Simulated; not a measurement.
Computed properties of SnS

```
CELL_PARAMETERS angstrom
2.07400 -5.74000 0.00000
2.07400 5.74000 0.00000
0.00000 0.00000 4.17700
ATOMIC_POSITIONS crystal
Sn 0.88000 0.12000 0.25000
Sn 0.12000 0.88000 0.75000
S 0.65100 0.34900 0.25000
S 0.34900 0.65100 0.75000
```

Atoms are numbered in the order listed.

Structure: COD 9008295, as refined from experiment and not relaxed. It was measured hot, at 905 K.

Spin–orbit coupling is left out, though it moves levels of the heavy atoms by tenths of an eV or more.

Levels of theory: DFT, PBE, all-electron LAPW, scalar-relativistic; DFT, PBE, PAW with the program's default frozen-core files, scalar-relativistic.

For LAPW: a Γ-centred 7×7×7 k mesh, Fermi–Dirac smearing of 0.01 eV, basis error target 0.5 meV/atom, no spin polarisation. PAW takes a cutoff of 420 eV at this cell. The runs share mesh, smearing and spin set-up. Values come from LAPW unless marked.

```
Stress xx, yy, zz (compression positive) : -1.88, -0.34, -1.87 GPa
Volume per atom                          : 24.86 Å³
```

Problem. Predict this quantity. Largest force.

Solution. 0.429 eV/Å on Sn1.

Problem. Band gap: what does the calculation give?

Solution. 0.65 eV, indirect from C0 (-0.283, 0.717, 0) to Y (-0.5, 0.5, 0).

Problem. Smallest direct gap on the path: what does the calculation give?

Solution. 1.19 eV.

Problem. Predict this quantity. Pressure at this cell.

Solution. -1.36 GPa.

Problem. Bader charges (from the PAW run): what does the calculation give?

Solution. Sn1 +0.98, S3 -0.98 e.

Problem. Give the computed value. Löwdin charges (with 0.13 e of the cell spilling out of the atomic basis, so their sizes and signs hang on that basis).

Solution. Sn1 0.45, S3 -0.38 e.

Cost: of two timed runs behind this (inputs of 4 atoms), the shorter needed 43 s of wall time and the longer 80 s, on one thread (processor not recorded). The program was a development build.
